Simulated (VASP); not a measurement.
RbCl: single point with PBE

The system is RbCl.

```
Rb Cl
1.0
     4.15923    0.00000    0.00000
     0.00000    4.15923    0.00000
     0.00000    0.00000    4.15923
Rb Cl
1 1
Direct
  0.00000 0.00000 0.00000
  0.50000 0.50000 0.50000
```

Measurements of this composition are mostly on another form, of space group No. 225.

| Item | Value |
| --- | --- |
| Program | VASP 6.6.1 |
| Task | single point |
| Functional | PBE |
| Potentials or basis | VASP PAW PBE potentials, release 64 (Rb_sv, Cl) |
| Cutoff | 520 eV |
| k mesh | 4 × 4 × 4 |
| Occupations | gaussian, width 0.1 eV |
| Spin | collinear spin, typed start |
| Starting moments | [0.1, 0.0] μB |

```yaml
Pressure: -1.4 GPa
Band_gap_on_the_k_mesh: 4.31 eV, indirect (least direct gap 4.41 eV)
Net_moment: 0.00 μB per cell
Valence_electrons_inside_the_program's_atomic_spheres: Rb 7.30; Cl 5.13
```

Levels at points of the mesh, in eV from the valence-band top:
Spin up:
| k point | band 5 | band 6 | band 7 | band 8 | band 9 | band 10 | band 11 | band 12 |
| --- | --- | --- | --- | --- | --- | --- | --- | --- |
| (0.00, 0.00, 0.00) | -8.85 | -0.10 | -0.10 | -0.10 | 4.31 | 6.29 | 6.29 | 10.40 |
| (0.50, 0.00, 0.00) | -8.82 | -1.18 | -0.14 | -0.14 | 7.21 | 7.39 | 7.44 | 9.73 |
| (0.50, 0.50, 0.00) | -8.79 | -0.71 | -0.71 | 0.00 | 5.99 | 6.70 | 8.62 | 8.62 |
| (0.50, 0.50, 0.50) | -9.06 | -0.90 | -0.90 | -0.90 | 8.96 | 8.96 | 8.96 | 8.96 |
Spin down:
| k point | band 5 | band 6 | band 7 | band 8 | band 9 | band 10 | band 11 | band 12 |
| --- | --- | --- | --- | --- | --- | --- | --- | --- |
| (0.00, 0.00, 0.00) | -8.85 | -0.10 | -0.10 | -0.10 | 4.31 | 6.29 | 6.29 | 10.40 |
| (0.50, 0.00, 0.00) | -8.82 | -1.18 | -0.14 | -0.14 | 7.21 | 7.39 | 7.44 | 9.73 |
| (0.50, 0.50, 0.00) | -8.79 | -0.71 | -0.71 | 0.00 | 5.99 | 6.70 | 8.62 | 8.62 |
| (0.50, 0.50, 0.50) | -9.06 | -0.90 | -0.90 | -0.90 | 8.96 | 8.96 | 8.96 | 8.96 |

Run time: 40 s on 1 thread of Intel(R) Xeon(R) Platinum 8488C (Sapphire Rapids), with other jobs on the host, peak memory 0.2 GiB.

A k mesh can miss the band edges. A hybrid or GW would open this gap; PBE tends to underestimate it.
